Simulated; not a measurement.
Take a crystal in which Ba has been replaced by Mg on all its sites, with the cell rescaled by a rough guess (in some cases also distorted within its space group) and nothing relaxed:

```cif
data_structure
_symmetry_space_group_name_H-M 'P 1'
_symmetry_Int_Tables_number 1
_cell_length_a 5.7813
_cell_length_b 5.7813
_cell_length_c 5.7813
_cell_angle_alpha 35.864
_cell_angle_beta 35.864
_cell_angle_gamma 35.864
_cell_volume 59.31
loop_
_atom_site_label
_atom_site_type_symbol
_atom_site_fract_x
_atom_site_fract_y
_atom_site_fract_z
_atom_site_occupancy
Mg1 Mg 0.75058 0.75058 0.75058 1
Mg2 Mg 0.24942 0.24942 0.24942 1
N1 N 0.50000 0.50000 0.50000 1
F1 F 0.00000 0.00000 0.00000 1
```

Level of theory: DFT PBEsol, scalar-relativistic, plane waves, PAW.

Cutoff 420 eV; k points 15×15×15 on the computed 4-atom cell (Γ-centred); Gaussian smearing, width 0.10 eV; no spin polarisation.

(1) Will this cell want to expand or contract, and how hard?

(2) Is it a metal on this mesh?

(3) What is its energy against the elements in their standard states?

Answers

(1) The pressure is -19.3 GPa (positive in compression), so the cell would contract.

(2) Yes, a band crosses the Fermi level.

(3) -1.194 eV/atom at this unrelaxed geometry, with the elements in the same functional.

Cost: 4 timed runs behind this (inputs of 2 to 4 atoms) needed 0.89 to 13 s of wall time each, on 1 to 4 threads (processor not recorded). For example: PBEsol single point, 13 s on one thread. The program was a development build.
